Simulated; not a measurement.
**Does BaZrO3 in Pm-3m form from BaO and ZrO2?**

Plane-wave DFT with scalar-relativistic PAW potentials, cutoff 500 eV, Γ-centred meshes chosen by cell and gap, Gaussian smearing with energies taken to zero width. Every cell was relaxed (cell and atoms) in a run of its own, within the symmetry of its start. Functional: r2SCAN.

The ternary relaxed to Pm-3m, 5 atoms in the computed cell, a = 4.205 Å; sites (symmetry × multiplicity) Ba m-3m × 1, Zr m-3m × 1, O 4/mm.m × 3.

Total energies hold large constants for each element; a whole number of eV per atom of each element is taken off below, which cancels in a balanced reaction.

```csv
compound,lowest structure computed,structures tried,V (Å³/atom),gap on mesh (eV),"E (eV per formula unit, common shift removed)"
BaZrO3,Pm-3m,1,14.87,3.73,-18.4237
BaO,Fm-3m,3,21.30,2.38,-5.9620
ZrO2,P2_1/c,12,11.81,4.16,-11.2279
```

Problem. Balance the reaction and work out its energy at 0 K.

Solution. The balance is BaO + ZrO2 → BaZrO3. ΔE = -1.234 eV per formula unit, -247 meV/atom, and the volume changes by -4.7 %. The ternary lies below these binaries, so it can form from them; whether it is stable also hangs on other ternaries and on other oxidation states, which this balance leaves out. Against the elements it is bound by 3.60 eV/atom, 15 times the size of this reaction energy: most of the binding is already in the binaries, and stability is decided by the small rest. A lower form of a binary that wasn't tried would raise the value, and a lower form of the ternary would lower it.

Spin-orbit coupling is left out, which matters for the bands of heavy elements.

Cost: 5 timed runs behind this took 8.2 s to 5.3 min of wall time each (median 20 s), on 1 to 4 threads of various Arm Neoverse and Intel Xeon processors (where recorded). Launch command of the longest: `dft run input.yaml --threads 2 --pin off --max-ram 5120MiB --backend cpu --events-out ev --progress --plain --runs-dir out`. Some hosts were shared, and the program was a development build.
